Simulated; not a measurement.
MoSeS (P-3m1), a vibration from a frozen displacement

All numbers below come from DFT PBE+D3(BJ), scalar-relativistic, plane waves, PAW. The runs took a 420 eV cutoff, a Γ-centred 12×12×4 mesh and Gaussian smearing (0.05 eV). No spin polarisation. Energies are free energies at this smearing, counted from the undisturbed cell; pressure is positive in compression.

Zero of the scan (relaxed at this level; it needn't be the usual structure):

```yaml
crystal:
  lattice:
    - [3.21913, 0.00000, 0.00000]
    - [-1.60956, 2.78785, 0.00000]
    - [0.00000, 0.00000, 12.47302]
  atoms:
    - { symbol: Mo, position: [0.00000, 0.00000, 0.26348] }
    - { symbol: Mo, position: [0.00000, 0.00000, 0.73652] }
    - { symbol: Se, position: [0.66667, 0.33333, 0.87325] }
    - { symbol: Se, position: [0.33333, 0.66667, 0.12675] }
    - { symbol: S, position: [0.33333, 0.66667, 0.38594] }
    - { symbol: S, position: [0.66667, 0.33333, 0.61406] }
```

Every Mo atom is moved by x along the Cartesian unit vector (0.577, 0.577, 0.577); the cell and all other atoms stay fixed. The cell's volume is 111.94 Å³; the moved atoms weigh 191.900 u together and the others 222.062 u.

| x (Å) | ΔE (meV/cell) | total force on the moved atoms along the move (eV/Å) | pressure (GPa) |
| --- | --- | --- | --- |
| -0.1000 | 218.86 | 4.3816 | 0.6682 |
| -0.0500 | 54.67 | 2.1874 | 0.1681 |
| 0.0000 | 0.00 | 0.0000 | 0.0015 |
| 0.0750 | 123.05 | -3.2833 | 0.3763 |

Question: What frequency belongs to this motion?

Answer: The force constant is k = −dF/dx = 43.760 eV/Å², from the parabola through x = -0.0500, 0 and 0.0750. In every cell the moved atoms swing against the rest, so the mass is μ = m₁m₂/(m₁ + m₂) = 102.941 u, and ν̃ = 521.5 cm⁻¹ × √(|k|/μ) = 340 cm⁻¹. The pattern needn't be a normal mode: ν̃² is then a weighted mean of the squared nonzero frequencies at the zone centre of this cell, taken without macroscopic field, so it lies between the lowest and the highest of them.

Question: How far does the harmonic law reach?

Answer: At x = -0.100 Å, kx²/2 = 218.80 meV against the computed 218.86 meV (+0.0 %): the well is still close to harmonic there.

Cost: 4 runs of about 5.9 core-minutes in all, on Arm Neoverse V2 (shared hosts).